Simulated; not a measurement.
Input and command of a calculation (plane waves; scalar-relativistic PAW potentials unless the input names others):

```yaml
crystal:
  lattice:
    - [0.0, 2.8918698349, 2.8918698349]
    - [2.8918698349, 0.0, 2.8918698349]
    - [2.8918698349, 2.8918698349, 0.0]
  atoms:
    - { symbol: Ni, position: [0.5, 0.5, 0.5] }
    - { symbol: Ni, position: [0.25, 0.25, 0.25] }
    - { symbol: Ni, position: [0.75, 0.75, 0.75] }
    - { symbol: Sn, position: [0.0, 0.0, 0.0] }
basis:
  ecutwfc: 420
kpoints:
  mp_grid: { grid: [12, 12, 12] }
hamiltonian:
  xc: lda
  dispersion: d3bj
scf:
  occupations: { method: gaussian, width: 0.1 }
output:
  forces: true
  eigenvalues: true
  stress: true
```

```bash
dft run input.yaml --threads 1 --pin off --max-ram 2560MiB --backend cpu --events-out ev --progress --plain --runs-dir out
```

Abridged log:
```
Warning: the engine holds no damping parameters fitted to this dispersion correction and functional, so the run takes those fitted to pbe (hamiltonian.dispersion, under Limitations)
Basis set: ecut = 420 eV, 941 PW (Γ)
Bands: 41, of which v1, the nominal top of the filled ones, is band 34 counted from 1 (33 counted from 0)
Symmetry: 48 space group operations
k-points: 72 of 1728
SCF iter   1: F=—  HF=-23202.452617 eV  |F-HF|=—  |Δ(HF+E_count)|=         —  Δρ=2.33e-2  dr2=1.29e-1  ethr=1.77e-3  ⟨swp⟩=5.8  Hψ=10491  notcnv=0  defer=20
SCF iter   2: F=—  HF=-23202.428387 eV  |F-HF|=—  |Δ(HF+E_count)|=   2.42e-2  Δρ=5.99e-3  dr2=8.77e-3  ethr=1.90e-4  ⟨swp⟩=2.2  Hψ=5168  notcnv=0  defer=122
SCF iter   3: F=—  HF=-23202.426743 eV  |F-HF|=—  |Δ(HF+E_count)|=   1.64e-3  Δρ=2.02e-3  dr2=1.19e-3  ethr=1.29e-5  ⟨swp⟩=2.0  Hψ=3655  notcnv=0  defer=122
SCF iter   4: F=—  HF=-23202.426471 eV  |F-HF|=—  |Δ(HF+E_count)|=   2.72e-4  Δρ=3.34e-4  dr2=4.79e-5  ethr=1.75e-6  ⟨swp⟩=2.2  Hψ=3708  notcnv=0  defer=122
SCF iter   5: F=—  HF=-23202.426471 eV  |F-HF|=—  |Δ(HF+E_count)|=   5.30e-7  Δρ=1.26e-4  dr2=1.05e-5  ethr=7.05e-8  ⟨swp⟩=2.3  Hψ=4466  notcnv=0  defer=122
SCF iter   6: F=—  HF=-23202.426466 eV  |F-HF|=—  |Δ(HF+E_count)|=   4.25e-6  Δρ=4.54e-5  dr2=9.07e-7  ethr=1.55e-8  ⟨swp⟩=2.0  Hψ=3616  notcnv=0  defer=122
SCF iter   7: F=—  HF=-23202.426466 eV  |F-HF|=—  |Δ(HF+E_count)|=   1.02e-7  Δρ=1.23e-5  dr2=1.03e-7  ethr=1.47e-10  ⟨swp⟩=9.2  Hψ=15426  notcnv=0
SCF iter   8: F=-23202.426466 eV  HF=-23202.426466 eV  |F-HF|=8.08e-9  |Δ(HF+E_count)|=   2.90e-8  Δρ=4.04e-6  dr2=7.65e-9  ethr=1.47e-10  ⟨swp⟩=4.1  Hψ=9553  notcnv=0
SCF 1 converged in 8 iterations: F = -23202.426466 eV  dr2 = 7.65e-9
SCF converged after 8 iterations
Free energy (F): -23202.426466 eV
Harris-Foulkes:  -23202.426466 eV  (|F-HF|=8.08e-9)
Internal energy: -23202.415165 eV  (E = F + TS)
E sigma→0 (E₀):  -23202.420816 eV
Entropy (-TS):   -0.011301 eV (-2.825 meV/atom)
Fermi energy:    18.577660 eV
  E_disp       = -2.069926  (pairwise vdW)
--- Forces (eV/Å), atoms counted from 1 ---
  atom   1  Ni     0.00000000     0.00000000     0.00000000
  atom   2  Ni     0.00000000     0.00000000     0.00000000
  atom   3  Ni     0.00000000     0.00000000     0.00000000
  atom   4  Sn     0.00000000     0.00000000     0.00000000
--- Stress (GPa, compression-positive) ---
       -6.853620       0.000000       0.000000
        0.000000      -6.853620       0.000000
        0.000000       0.000000      -6.853620
  P = ⅓ Tr σ = -6.8536 GPa (-68.536 kbar)
```

Apart from outputs, empty bands and the relaxation, which only the reference makes, the input differs from a reference run on usual settings in hamiltonian.dispersion: not typed → "d3bj". The reference, at the same geometry, ended its own course with pressure 0.01 GPa, largest force 0.000 eV/Å, no gap on the mesh. This run converged in 8 SCF iterations with an energy at zero smearing 517 meV/atom below the reference's (the Hamiltonian itself differs), pressure -6.85 GPa, largest force 0.000 eV/Å, no gap on the mesh.

The run took 13 s on 1 thread of AMD EPYC 7R43 64-Core Processor (Zen 3) (shared host), peak memory 0.45 GiB.